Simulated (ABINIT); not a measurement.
Crystal: Cu3Pt.

```
Pt Cu
1.0
     3.71000    0.00000    0.00000
     0.00000    3.71000    0.00000
     0.00000    0.00000    3.71000
Pt Cu
1 3
Cartesian
  0.0000 0.0000 0.0000
  1.8550 1.8550 0.0000
  1.8550 0.0000 1.8550
  0.0000 1.8550 1.8550
```

- Program: ABINIT 10.8.3 (patched build)
- Task: single point
- Functional: PBE
- Potentials or basis: JTH PAW PBE v2.0
- Cutoff: 707 eV
- k mesh: 7 × 7 × 7
- Occupations: fermi-dirac, width 0.05 eV
- Spin: no spin polarisation

On this cell: pressure 2.7 GPa; largest force zero by symmetry; band gap on the k mesh none (metal or under the smearing width).

The same run follows on a disturbed copy (atoms moved at random, drawn with an rms of 0.05 Å):

```
CELL_PARAMETERS angstrom
3.71000 0.00000 0.00000
0.00000 3.71000 0.00000
0.00000 0.00000 3.71000
ATOMIC_POSITIONS crystal
Pt 0.00871 0.99377 0.99237
Cu 0.50309 0.50431 0.00551
Cu 0.48735 0.00597 0.50376
Cu 0.01087 0.50493 0.52404
```

Problem. What changes?

Solution. The energy (extrapolated to zero smearing) moves by +22.4 meV/atom; pressure 3.9 GPa; largest force 1.206 eV/Å; band gap on the k mesh none (metal or under the smearing width).

Forces on the atoms (eV/Å):
```
Pt  -0.591  0.480  0.935
Cu   0.224 -0.206  0.170
Cu   0.666 -0.019 -0.263
Cu  -0.299 -0.256 -0.842
```

Stress tensor (GPa, compression positive):
```
 3.55 -0.07 -0.35
-0.07  4.17  0.53
-0.35  0.53  3.95
```

Time and hardware: of two timed runs behind this (PBE single point; inputs of 4 atoms), the shorter took 3.1 min of wall time and the longer 24 min, on one thread of Intel Xeon Platinum 8259CL (Skylake/Cascade Lake) or Intel Xeon Platinum 8488C (Sapphire Rapids). Launch command: `abinit run.abi > log 2>&1`. The hosts were shared with other jobs.
